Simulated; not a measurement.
Debugging an all-electron equation of state of WC, space group Fm-3m (the DFT code, driven from Python).

`eos_lapw_wc.py`:
```python
# -*- coding: utf-8 -*-
'''All-electron equation of state of WC.'''

import dft as az
from ase.eos import EquationOfState
from ase.units import GPa
import numpy as np

VECTORS = np.array([
    [0.0, 2.192684, 2.192684],
    [2.192684, 0.0, 2.192684],
    [2.192684, 2.192684, 0.0],
])
SITES = [
    ('W', [0.0, 0.0, 0.0]),
    ('C', [0.5, 0.5, 0.5]),
]


def build(cell):
    crystal = az.Crystal(lattice=az.Lattice.of(cell))
    for symbol, position in SITES:
        crystal = crystal.atom(symbol, position)
    return crystal


def main():
    volumes, energies = [], []
    for scale in np.linspace(0.94, 1.06, 5):
        cell = VECTORS * scale ** (1 / 3)
        setup = (
            build(cell).calculation()
            .functional('pbesol')
            .occupations('Fermi-Dirac', width=0.1)
            .kpoints(11, 11, 11)
            .pseudopotentials('all_electron', lapw=True)
        )
        report = setup.run(threads=1).report
        volumes.append(abs(np.linalg.det(cell)) / len(SITES))
        energies.append(report['free_energy'] / len(SITES))
        print(f'{scale:.3f} {volumes[-1]:9.4f} A^3/atom {energies[-1]:16.5f} eV/atom  (estimated basis error {1000 * report["lapw_basis_errors"]["total_ev_per_atom"]:.2f} meV/atom)')
    v0, e0, bulk = EquationOfState(volumes, energies, eos='birchmurnaghan').fit()
    print(f'V0 = {v0:.4f} A^3/atom, B0 = {bulk / GPa:.1f} GPa')


if __name__ == '__main__':
    main()
```

Output of `python eos_lapw_wc.py`:
```text
Traceback (most recent call last):
  File "eos_lapw_wc.py", line 47, in <module>
    main()
    ~~~~^^
  File "eos_lapw_wc.py", line 40, in main
    energies.append(report['free_energy'] / len(SITES))
                    ~~~~~~^^^^^^^^^^^^^^^
KeyError: 'free_energy'
```

What is wrong, and how is it mended?

The fault: the report has no such key (the free energy stands under free_energy_ev). Mended:

```diff
--- before
+++ after
@@ -39,3 +39,3 @@
         volumes.append(abs(np.linalg.det(cell)) / len(SITES))
-        energies.append(report['free_energy'] / len(SITES))
+        energies.append(report['free_energy_ev'] / len(SITES))
         print(f'{scale:.3f} {volumes[-1]:9.4f} A^3/atom {energies[-1]:16.5f} eV/atom  (estimated basis error {1000 * report["lapw_basis_errors"]["total_ev_per_atom"]:.2f} meV/atom)')
```

After the fix:

Output of `python eos_lapw_wc.py`:
```text
0.940    9.9096 A^3/atom    -220053.07536 eV/atom  (estimated basis error 0.09 meV/atom)
0.970   10.2259 A^3/atom    -220053.09091 eV/atom  (estimated basis error 0.09 meV/atom)
1.000   10.5421 A^3/atom    -220053.08236 eV/atom  (estimated basis error 0.09 meV/atom)
1.030   10.8584 A^3/atom    -220053.05335 eV/atom  (estimated basis error 0.09 meV/atom)
1.060   11.1747 A^3/atom    -220053.00698 eV/atom  (estimated basis error 0.09 meV/atom)
V0 = 10.2636 A^3/atom, B0 = 387.5 GPa
```

Notes:
- All-electron totals depend on functional, relativistic treatment and basis; only differences at equal settings carry meaning.
- No spin polarisation was allowed.
- For a metal this k-point mesh is coarse: on a finer one energies can move by several to tens of meV an atom and pressures by half a GPa or more, differences at one mesh by less.
- Spin-orbit coupling, which matters for elements this heavy, is left out.
- This cell is a computed structure, which may not be the phase found in nature.
- Finished in 49 s on 1 thread of Intel(R) Xeon(R) 6975P-C (Granite Rapids) (shared host), peak memory 0.5 GiB.
